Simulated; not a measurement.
# LuAl2Ge2: what the smearing changes

The task here is to estimate one member of a computed series from the others.

Computed with an electronic-structure code (DFT, PBE, all-electron LAPW, scalar-relativistic, unless a step's input says otherwise).

## The system as given

Symmetry: P-3m1, No. 164, trigonal system. Conventional cell: a = 4.160 Å, b = 4.160 Å, c = 6.615 Å, α = 90.00°, β = 90.00°, γ = 120.00°. Lu (site symmetry -3m) is surrounded by 6 Ge at 2.92 Å. Around Al (site symmetry 3m) lie 4 Ge at 2.50 to 2.58 Å. Around Ge (site symmetry 3m) lie 4 Al at 2.50 to 2.58 Å.

Coordinates:

```cif
data_structure
_symmetry_space_group_name_H-M 'P-3m1'
_symmetry_Int_Tables_number 164
_cell_length_a 4.1600
_cell_length_b 4.1600
_cell_length_c 6.6150
_cell_angle_alpha 90.000
_cell_angle_beta 90.000
_cell_angle_gamma 120.000
_cell_volume 99.14
loop_
_atom_site_label
_atom_site_type_symbol
_atom_site_symmetry_multiplicity
_atom_site_Wyckoff_symbol
_atom_site_fract_x
_atom_site_fract_y
_atom_site_fract_z
_atom_site_occupancy
Lu1 Lu 1 a 0.00000 0.00000 0.00000 1
Al1 Al 2 d 0.33333 0.66667 0.64150 1
Ge1 Ge 2 d 0.33333 0.66667 0.25137 1
```

The file gives the conventional cell by its symmetry; the runs use the cell typed in the input.

The cell comes from a crystallographic database entry that wasn't checked; take it as a given geometry, which may be far from equilibrium.

Atoms are numbered in the order of the input: Lu1, Al2, Al3, Ge4, Ge5.

Set-up of the first run:

input.yaml

```yaml
crystal:
  lattice:
    - [4.1600018707, 0.0, 0.0]
    - [-2.0800009354, 3.6026672998, 0.0]
    - [0.0, 0.0, 6.615]
  atoms:
    - { symbol: Lu, position: [0.0, 0.0, 0.0] }
    - { symbol: Al, position: [0.3333333333, 0.6666666667, 0.6415] }
    - { symbol: Al, position: [0.6666666667, 0.3333333333, 0.3585] }
    - { symbol: Ge, position: [0.3333333333, 0.6666666667, 0.25137] }
    - { symbol: Ge, position: [0.6666666667, 0.3333333333, 0.74863] }
kpoints:
  mp_grid: { grid: [8, 8, 4] }
scf:
  occupations: { method: cold, width: 0.15 }
hamiltonian:
  xc: pbe
  pseudopotentials: { kind: all_electron, lapw: { basis_error: 0.0005 } }
output:
  forces: true
  stress: true
  eigenvalues: true
```

Run with:

```
> dft run input.yaml --threads 2 --pin off --max-ram 5120MiB --backend cpu --events-out ev --progress --plain --runs-dir out
```

Steps of the session up to this table: With cold smearing of 0.15 eV; With Gaussian smearing of 0.05 eV; With Gaussian smearing of 0.2 eV; With Fermi–Dirac smearing of 0.01 eV; With tetrahedron filling.

One table of the session follows, with a row left open; its other results are not shown here.

It belongs to the step «The sweep in one table». 

| smearing | energy from the first row (meV/atom) | largest force (eV/Å) |
| --- | --- | --- |
| cold smearing of 0.15 eV | 0.00 | 0.066 |
| Gaussian smearing of 0.05 eV | -0.19 | 0.064 |
| Gaussian smearing of 0.2 eV | -0.10 | 0.062 |
| Fermi–Dirac smearing of 0.01 eV | ? | ? |
| tetrahedron filling | -2.66 | – |

Q: Estimate the row for Fermi–Dirac smearing of 0.01 eV from the others.

The run gave: energy from the first row (meV/atom): -0.14; largest force (eV/Å): 0.066. In the column «energy from the first row (meV/atom)» it lies between Gaussian smearing of 0.05 eV (-0.19) and Gaussian smearing of 0.2 eV (-0.10).

Energies are those extrapolated to zero smearing.

Limits of these values: Warnings in the runs' records: tetrahedron derivatives may miss energy slope, band table not solved further.

Run times: 5 timed runs behind this (inputs of 5 atoms) took 39 to 51 s of wall time each (median 47 s), on 2 threads of Intel Xeon at 2.7 GHz. The hosts were shared, and the program was a development build.
